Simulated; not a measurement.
## Run times of several calculations on KSbO₃

Cell: 20 atoms, space group Fd-3m, a = 7.516 Å, b = 7.516 Å, c = 7.516 Å, α = 60.00°, β = 60.00°, γ = 60.00°.

All runs are DFT with the program on 1 thread of Intel Xeon Platinum 8375C CPU @ 2.90GHz (Ice Lake) (x86_64; 16 cores open to the job, memory cap 2.5 GiB, no GPU), a shared host.

Q: Rank the runs by wall time, shortest first.
A. single point, PBE, 420 eV, 4×4×4 k-points, smearing 0.02 eV
B. single point, PBE with spin–orbit coupling, 420 eV, 4×4×4 k-points, smearing 0.02 eV
C. single point, r2SCAN, 500 eV, 4×4×4 k-points, smearing 0.02 eV

A: A (25 s, 0.78 GiB), C (51 s, 1.6 GiB), B (3 min, 1.7 GiB).
